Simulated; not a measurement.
Set up this calculation, as the native input.

* Task: relaxation of cell and atoms
* Functional: PBE
* Potentials or basis: built-in PAW
* Cutoff: 420 eV (not typed: the program's choice for these potentials)
* k mesh: 5 × 7 × 5
* Occupations: fermi-dirac, width 0.05 eV
* Spin: no spin polarisation
* Target pressure: 30 GPa
* Target pressure (GPa): 30

Crystal: NbRh.

```
Rh Nb
1.0
     4.51000    0.00000    0.00000
     0.00000    2.81300    0.00000
     0.00000    0.00000    4.80800
Rh Nb
2 2
Direct
  0.75000 0.50000 0.32800
  0.25000 0.50000 0.67200
  0.75000 0.00000 0.81800
  0.25000 0.00000 0.18200
```

These files were run (other wordings do the same):

input.yaml

```yaml
crystal:
  lattice:
    - [4.51, 0.0, 0.0]
    - [0.0, 2.813, 0.0]
    - [0.0, 0.0, 4.808]
  atoms:
    - { symbol: Rh, position: [0.75, 0.5, 0.328] }
    - { symbol: Rh, position: [0.25, 0.5, 0.672] }
    - { symbol: Nb, position: [0.75, 0.0, 0.818] }
    - { symbol: Nb, position: [0.25, 0.0, 0.182] }
hamiltonian:
  xc: pbe
  pseudopotentials: { kind: paw }
kpoints:
  mp_grid: { grid: [5, 7, 5] }
scf:
  occupations: { method: fermi_dirac, width: 0.05 }
output:
  forces: true
  stress: true
  eigenvalues: true
relax:
  f_tol: 0.01
  max_steps: 40
  cell: { stress_tol: 0.05, p_target: 30.0 }
```

Potentials or basis: built-in PAW.

Command:

```bash
$ dft run input.yaml --threads 2 --pin off --max-ram 5632MiB --backend cpu --events-out ev --progress --plain --runs-dir out
```

Results of the run:

- Relaxed volume: 14.31 Å³/atom
- Relaxed cell: a = 4.432 Å, b = 2.730 Å, c = 4.730 Å, α = 90.00°, β = 90.00°, γ = 90.00°
- Space group after relaxing (to 0.05 Å): Pmma (No. 51)
- Energy change on relaxing (the enthalpy is what falls): +97.0 meV/atom
- Ionic steps: 6
- Pressure after relaxing: 30.0 GPa
- Band gap on the k mesh: none (metal or under the smearing width)

Caveat: the plane-wave basis is chosen anew once the cell has moved, so the energies of steps on either side of that aren't comparable.

Run time: 12 s on 2 threads of Arm Neoverse V2, on a shared host, peak memory 0.35 GiB.
